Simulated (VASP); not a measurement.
Ag: equation of state with PBEsol

Ag:

```xyz
2
Lattice="2.9300 0.0000 0.0000 -1.4650 2.5375 0.0000 0.0000 0.0000 4.7900" Properties=species:S:1:pos:R:3 pbc="T T T"
Ag    1.4650    0.8458    3.5925
Ag    0.0000    1.6916    1.1975
```

This isn't the form of Ag at room conditions, which is fcc.

```
Program             : VASP 6.6.1
Task                : equation of state
Functional          : PBEsol
Potentials or basis : VASP PAW PBE potentials, release 64 (Ag)
Cutoff              : 520 eV
k mesh              : 10 × 10 × 6
Occupations         : fermi-dirac, width 0.05 eV
Spin                : no spin polarisation
```

| Quantity | Value |
| --- | --- |
| Equilibrium volume | 16.71 Å³/atom (rough: see the caveat) |
| Bulk modulus at fixed shape and positions | 117 GPa (rough) |

Energy against volume, from the lowest point:
```
volume (Å³/atom)  energy (meV/atom)
          16.738               0.00
          17.094               2.99
          17.450              10.73
          17.806              22.58
          18.162              37.99
          18.518              56.46
          18.875              77.58
```

All runs of the series together: 2.5 min on 1 thread of Intel(R) Xeon(R) Platinum 8259CL CPU @ 2.50GHz (Skylake/Cascade Lake) (shared host).

Caveat: the minimum lies near or beyond the end of the volumes run; the cell was scaled at fixed shape and fractional positions, which overstates the stiffness of a crystal with free parameters, most of all of layers and chains; the PAW data sets were made with another functional, which shifts forces and pressure a little.
